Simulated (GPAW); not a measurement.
The system is Nb.

```
Nb
1.0
     0.00000    2.11500    2.11500
     2.11500    0.00000    2.11500
     2.11500    2.11500    0.00000
Nb
1
Cartesian
  0.0000 0.0000 0.0000
```

This isn't the form of Nb at room conditions, which is bcc.

| Item | Value |
| --- | --- |
| Program | GPAW 26.7.0 |
| Task | relaxation of cell and atoms |
| Functional | PBEsol |
| Potentials or basis | PAW data sets generated in the run's folder for this functional |
| Cutoff | 600 eV |
| Basis | pw |
| k mesh | 11 × 11 × 11 |
| Occupations | fermi-dirac, width 0.05 eV |
| Spin | no spin polarisation |

At the start: pressure -8.0 GPa; volume 18.92 Å³/atom.

Q: Where does the relaxation end?

A: Over 3 steps the energy falls by 23.9 meV/atom and the volume is 18.00 Å³/atom (-4.9 %); space group Fm-3m (No. 225, to 0.05 Å).

Step by step:
```csv
step,energy change (eV),largest force (eV/Å),pressure (GPa),volume (Å³)
1,0.0000,0.0000,-7.99,18.92
2,-0.0231,0.0000,-1.61,18.17
3,-0.0239,0.0000,0.08,18.00
```

Final structure:
```yaml
crystal:
  lattice:
    - [0.00000, 2.07991, 2.07991]
    - [2.07991, 0.00000, 2.07991]
    - [2.07991, 2.07991, 0.00000]
  atoms:
    - { symbol: Nb, position: [0.00000, 0.00000, 0.00000] }
```

Caveat: the real-space grid changes only in steps as the cell moves.

Timing: the PBEsol cell relaxation behind this took 41 s on one thread of Intel Xeon Platinum 8259CL (Skylake/Cascade Lake). The host was shared, so the time is rough.
